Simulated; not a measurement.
**Elastic constants of YAs (Fm-3m), step by step**

```xyz
2
Lattice="0.0000 2.8740 2.8740 2.8740 0.0000 2.8740 2.8740 2.8740 0.0000" Properties=species:S:1:pos:R:3 pbc="T T T"
Y     2.8740    2.8740    2.8740
As    0.0000    0.0000    0.0000
```

Conventional cell: a = 5.748 Å, b = 5.748 Å, c = 5.748 Å, α = 90.00°, β = 90.00°, γ = 90.00°. Around Y (atom 1) lie 6 As at 2.87 Å. As (atom 2) has 6 Y at 2.87 Å as nearest neighbours.

Computed, not measured; unless marked otherwise by PBEsol, all-electron LAPW, scalar-relativistic. k mesh 14×14×14, strains of ±0.005, Fermi-Dirac smearing of 0.080 eV, basis error target 1 meV/atom. The cell was relaxed by PAW under this functional.

The cell is cubic and carries a residual pressure of 0.01 GPa at this level. Each strain component that symmetry leaves independent is applied at ±0.005 and ±0.01, the ions relax wherever a strain frees them, and the stress (tension positive, GPa) is read. Shears are engineering strains, γ = 2ε.

| strain | size | σxx | σyy | σzz | σyz | σxz | σxy |
| --- | --- | --- | --- | --- | --- | --- | --- |
| xx | -0.01 | -2.1318 | -0.2525 | -0.2525 | 0.0000 | 0.0000 | 0.0000 |
| xx | -0.005 | -1.0395 | -0.1315 | -0.1315 | 0.0000 | 0.0000 | 0.0000 |
| xx | +0.005 | 0.9567 | 0.1090 | 0.1090 | 0.0000 | 0.0000 | 0.0000 |
| xx | +0.01 | 1.8663 | 0.2283 | 0.2283 | 0.0000 | 0.0000 | 0.0000 |
| yz | -0.01 | -0.0092 | -0.0117 | -0.0117 | -0.3916 | 0.0000 | 0.0000 |
| yz | -0.005 | -0.0106 | -0.0112 | -0.0112 | -0.1958 | 0.0000 | 0.0000 |
| yz | +0.005 | -0.0106 | -0.0112 | -0.0112 | 0.1958 | 0.0000 | 0.0000 |
| yz | +0.01 | -0.0092 | -0.0117 | -0.0117 | 0.3916 | 0.0000 | 0.0000 |

The slope is [8(σ(+δ) − σ(−δ)) − (σ(+2δ) − σ(−2δ))]/(12δ), and the program imposes the crystal's symmetry on the matrix.

(1) What are the independent elastic constants?

(2) Do they meet the Born conditions?

(3) What moduli does a random aggregate of grains have?

(4) With the density of 5.730 g/cm³, how fast does sound travel, and what Debye temperature follows?

(5) How far do the constants move if PAW replaces LAPW in the same cell?

(6) How do the constants change if the ions are clamped to the homogeneous strain?

## Answers

(1) C11 = 199.5, C12 = 24.1, C44 = 39.2 GPa.

(2) C11 − C12 = 175.5, C11 + 2C12 = 247.6 and C44 = 39.2 GPa must all be positive, so the crystal is elastically stable; that says nothing yet of its phonons.

(3) B = (C11 + 2C12)/3 = 82.5 GPa. G_V = (C11 − C12 + 3C44)/5 = 58.6 and G_R = 5(C11 − C12)C44/(4C44 + 3(C11 − C12)) = 50.3, so G_H = 54.4 GPa. Then E = 9BG/(3B + G) = 133.9 GPa, ν = (3B − 2G)/(6B + 2G) = 0.230 and B/G = 1.52, on the brittle side of Pugh's 1.75 (a rule of thumb).

(4) 

```json
{"direction": "[100]", "slow (m/s)": "2614", "middle (m/s)": "2614", "fast (m/s)": "5901"}
{"direction": "[110]", "slow (m/s)": "2614", "middle (m/s)": "3913", "fast (m/s)": "5133"}
{"direction": "[111]", "slow (m/s)": "3534", "middle (m/s)": "3534", "fast (m/s)": "4850"}
```

The mean of v⁻³ over directions and branches gives v_m = 3358 m/s and θ_D = (ħ/k_B) v_m (6π²n)^(1/3) = 348 K, n being atoms per volume. Young's modulus spans 101 to 194 GPa over directions, and the universal anisotropy index is 0.82.

(5) 

| constant | LAPW (GPa) | PAW (GPa) | difference |
| --- | --- | --- | --- |
| C11 | 199.5 | 199.5 | 0.0 |
| C12 | 24.1 | 24.1 | 0.0 |
| C44 | 39.2 | 39.1 | -0.1 |

(6) None moves by more than 0.3 GPa: by symmetry a homogeneous strain puts no force on these sites.

Known limits: responses of metals move with mesh and smearing; the frozen-core PAW files of the compared runs were fitted under PBE, their cores solved anew for this functional.

Time and hardware: 3 timed runs behind this (PBEsol elastic-constant; inputs of 2 atoms) took 96 s to 10 min of wall time each, on one thread of Arm Neoverse V2. Launch command: `dft run input.yaml --threads 1 --pin off --max-ram 2560MiB --backend cpu --events-out ev --progress --plain --runs-dir out`. The hosts were shared, so the times are rough. The program was a development build.
